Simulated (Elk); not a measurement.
Polar Kerr spectrum of DyAl (Pm-3m)

```yaml
crystal:
  lattice:
    - [3.58356, 0.00000, 0.00000]
    - [0.00000, 3.58356, 0.00000]
    - [0.00000, 0.00000, 3.58356]
  atoms:
    - { symbol: Dy, position: [0.50000, 0.50000, 0.50000] }
    - { symbol: Al, position: [0.00000, 0.00000, 0.00000] }
```

The geometry is a structure from the Materials Project, held fixed and not relaxed.

Settings: LDA, 9×9×9 k mesh, Fermi–Dirac smearing of 0.05 eV. Elk is version 11.2.3 with local patches, all-electron APW+lo. Site moments are integrated in spheres about the atoms. Seed fields start moments on Dy1↑.

Spin–orbit coupling is on, with moments along z. The ground state is converged again, to looser thresholds, on a 14×14×14 mesh, where the moments are read and the optical conductivity of independent particles is summed with a Lorentzian width of 0.4 eV and a Drude term of the same width. θ + iε = −σxy/(σxx √(1 + 4πiσxx/ω)) for light along z, polarised along x, and the spin magnetisation along +z, which has the majority spins' angular momentum along −z.

Site moments (μB): Dy1 4.56, Al2 -0.02. Cell moment 4.59 μB. Orbital moments in the spheres (μB, signed like the spin moments): Dy1 +3.485, Al2 +0.001.

**Question.** Where is the Kerr rotation largest under 7 eV, and what does the spectrum look like?

**Answer.** -0.58° at 0.9 eV.
| ħω (eV) | rotation θ (°) | ellipticity ε (°) | Re σxx (10¹⁵ s⁻¹) | ω Im σxy (10³⁰ s⁻²) |
| --- | --- | --- | --- | --- |
| 0.30 | -0.167 | +0.187 | 5.54 | +0.053 |
| 0.50 | -0.321 | +0.245 | 4.58 | +0.125 |
| 0.70 | -0.510 | +0.166 | 4.16 | +0.212 |
| 0.90 | -0.581 | -0.031 | 4.12 | +0.294 |
| 1.10 | -0.509 | -0.196 | 4.33 | +0.360 |
| 1.30 | -0.395 | -0.259 | 4.70 | +0.405 |
| 1.50 | -0.309 | -0.272 | 5.13 | +0.444 |
| 1.70 | -0.237 | -0.261 | 5.51 | +0.452 |
| 1.90 | -0.195 | -0.227 | 5.75 | +0.426 |
| 2.10 | -0.186 | -0.205 | 5.81 | +0.418 |
| 2.29 | -0.184 | -0.207 | 5.79 | +0.426 |
| 2.49 | -0.166 | -0.238 | 5.62 | +0.403 |
| 2.69 | -0.099 | -0.260 | 5.39 | +0.279 |
| 2.89 | -0.024 | -0.229 | 5.18 | +0.115 |
| 3.09 | +0.021 | -0.169 | 4.97 | 0.000 |
| 3.29 | +0.037 | -0.104 | 4.77 | -0.051 |
| 3.49 | +0.029 | -0.048 | 4.55 | -0.049 |
| 3.69 | +0.016 | -0.002 | 4.33 | -0.027 |
| 3.89 | -0.015 | +0.053 | 4.11 | +0.034 |
| 4.09 | -0.083 | +0.079 | 3.87 | +0.154 |
| 4.29 | -0.137 | +0.059 | 3.59 | +0.227 |
| 4.49 | -0.167 | +0.027 | 3.35 | +0.245 |
| 4.69 | -0.175 | -0.007 | 3.21 | +0.234 |
| 4.89 | -0.177 | -0.036 | 3.10 | +0.221 |
| 5.09 | -0.162 | -0.076 | 3.01 | +0.184 |
| 5.29 | -0.114 | -0.098 | 2.95 | +0.117 |
| 5.49 | -0.063 | -0.082 | 2.95 | +0.061 |
| 5.69 | -0.034 | -0.040 | 3.01 | +0.036 |
| 5.89 | -0.032 | +0.009 | 3.10 | +0.044 |
| 6.09 | -0.056 | +0.053 | 3.18 | +0.089 |
| 6.29 | -0.109 | +0.074 | 3.18 | +0.182 |
| 6.49 | -0.153 | +0.043 | 3.10 | +0.249 |
| 6.68 | -0.153 | +0.009 | 2.95 | +0.232 |
| 6.88 | -0.141 | -0.003 | 2.74 | +0.198 |

Elk makes no search for lower states. An unnamed-code run of the same cell ends with similar spin moments, but no second code checked the orbital moments or the optical spectrum, which moves with the basis, the empty states and the mesh. Without U a semilocal functional puts the f levels too near the Fermi level, which can change moments and the order of magnetic states; site and cell moments are spin moments. With open f shells a run can end in a state that isn't the lowest. Elk adds the coupling by second variation, which makes splittings of heavy p states low. The state reached may lie above the lowest one, so it isn't offered as the ground state. None of this fixes the real material's magnetic order: only patterns that fit the cell were computed, at zero temperature, with a functional that can overstate moments.

Cost: the Elk run behind this (2 atoms in its input) took 10 min of wall time on 2 threads of AMD EPYC 7571. The command was `OMP_NUM_THREADS=2 elk`. The host was shared with other jobs.
